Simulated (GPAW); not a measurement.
Runs of GPAW 26.7.0 on FeSi2 (Linzhiite). Symmetry: P4/mmm, No. 123, tetragonal system. The conventional cell has a = 2.684 Å, b = 2.684 Å, c = 5.128 Å, α = 90.00°, β = 90.00°, γ = 90.00°. Fe (site symmetry 4/mmm) has 8 Si at 2.35 Å and 4 Fe at 2.68 Å as nearest neighbours. Si (site symmetry 4mm) has 4 Fe at 2.35 Å and 5 Si at 2.36 to 2.68 Å as nearest neighbours. 

```tsv
task	level	potentials or basis	cell	k mesh	cutoff (eV)	maxiter	optimizer	fmax	max steps	convergence	gap on the mesh (eV)	pressure (GPa)	moment (μB)	relaxed volume (Å³/atom)
relaxation of cell and atoms	PBEsol	PAW data sets generated in the run's folder for this functional, pw	relaxed	7 × 7 × 4	600	150	BFGS	0.02 eV/Å	60	density=1e-05 forces=0.0001	none	0.1	(b)	12.34
single point	PBE	JTH PAW 2.0, PBE, pw	as given	8 × 8 × 4	500	120	-	-	-	default	none	(a)	0.07	-
relaxation of cell and atoms	PBEsol+D3(BJ)+ATM	PAW data sets generated in the run's folder for this functional, pw	relaxed	7 × 7 × 4	600	150	BFGS	0.02 eV/Å	60	density=1e-05 forces=0.0001	none	0.0	0.11	12.08
energy-loss spectrum	PBE	JTH PAW 2.0, PBE, pw	as given	8 × 8 × 4	500	150	-	-	-	-	none	-	0.07	-
relaxation of cell and atoms	PBEsol+D4	PAW data sets generated in the run's folder for this functional, pw	relaxed	7 × 7 × 4	600	150	BFGS	0.02 eV/Å	60	density=1e-05 forces=0.0001	none	0.0	0.12	12.15
relaxation of cell and atoms	PBEsol+D3	PAW data sets generated in the run's folder for this functional, pw	relaxed	7 × 7 × 4	600	150	BFGS	0.02 eV/Å	60	density=1e-05 forces=0.0001	none	0.0	0.11	12.11
relaxation of cell and atoms	PBEsol+D3(BJ)	PAW data sets generated in the run's folder for this functional, pw	relaxed	7 × 7 × 4	600	150	BFGS	0.02 eV/Å	60	density=1e-05 forces=0.0001	none	0.0	0.11	(c)
```

Alike in all rows: spin collinear, ferromagnetic start; smearing fermi-dirac 0.05 eV.

Estimate the missing entries.

(a) 1.5; (b) 0.13; (c) 12.03.

Caveats: each step starts from the last one's moments, so a moment once lost doesn't come back (some runs); the real-space grid changes only in steps as the cell moves (some runs); pairwise dispersion overbinds metals, which lowers pressure and volume (some runs); the program truncates these outside data sets (some runs); the moment fell far below its start of 4 μB, so a state of higher moment may lie lower in energy (some runs); the cutoff is short for stress and forces, so pressures can be off by a GPa or more (some runs); the highest transitions drop out of the frequency grid (some runs).

A gap of «none» marks a metal or a gap under the smearing width.

The runs don't all hold the same shells in valence.

Time and hardware: 7 timed runs behind this (inputs of 3 atoms) took 74 s to 12 min of wall time each (median 2.3 min), on one thread of Arm Neoverse V1. Among them: PBE single point, 74 s; PBEsol cell relaxation, 2.1 min; PBEsol+D3 cell relaxation, 2.2 min; PBEsol+D3(BJ) cell relaxation, 2.3 min; PBEsol+D4 cell relaxation, 2.6 min. This isn't a like-for-like benchmark. The hosts were shared with other jobs, which can slow a run.
